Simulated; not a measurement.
NaVS2:

```xyz
4
Lattice="1.7993 1.0388 6.4611 -1.7993 1.0388 6.4611 0.0000 -2.0777 6.4611" Properties=species:S:1:pos:R:3 pbc="T T T"
V     0.0000    0.0000    0.0000
S     0.0000    0.0000   14.2587
S     0.0000    0.0000    5.1245
Na    0.0000    0.0000    9.6916
```

The cell comes from a database or a generator and needn't be the stable form of this composition.

Base run:

```yaml
Program: an electronic-structure code
Functional: r2SCAN
Potentials_or_basis: built-in PAW
Cutoff: 500 eV
Density_cutoff: 2000 eV
k_mesh: 9 × 9 × 9
Occupations: fermi-dirac, width 0.05 eV
Spin: collinear spin, ferromagnetic start
Starting_moments: "[2.0, 0.0, 0.0, 0.0] μB"
Hubbard_terms: V d U = 1 eV
```

Its results: band gap on the k mesh 0.92 eV, indirect (least direct gap 1.14 eV); pressure 1.1 GPa; net moment 2.00 μB per cell; site moments V +1.80; S -0.03; Na -0.00 μB; largest force 0.042 eV/Å.

Problem. The run is repeated on the same cell with these changes: hubbard terms from V d U = 1 eV to none; hubbard projectors from ortho-atomic (the default) to none. What comes out?

Solution. Band gap on the k mesh 0.23 eV, indirect (least direct gap 0.33 eV); pressure 0.0 GPa; net moment 2.00 μB per cell; site moments V +1.77; S -0.03; Na -0.00 μB; largest force 0.029 eV/Å.

The U term pushes filled and empty states of the shell apart.

Caveats: the magnetic or orbital state may not be the lowest; the PAW data sets come from PBE, with cores solved anew for the run's functional, which leaves a small shift of forces and pressure.

Not every run made on this cell is shown here.

Wall time of the runs with 4 atoms in the input: r2SCAN band structure, 48 s; r2SCAN+U band structure, 3.1 min. They ran on 2 threads of Arm Neoverse V2. Launch command: `dft run input.yaml --threads 2 --pin off --max-ram 5632MiB --backend cpu --events-out ev --progress --plain --runs-dir out`. Each time covers all that its run computed. The hosts were shared, so the times are rough. The program was a development build.
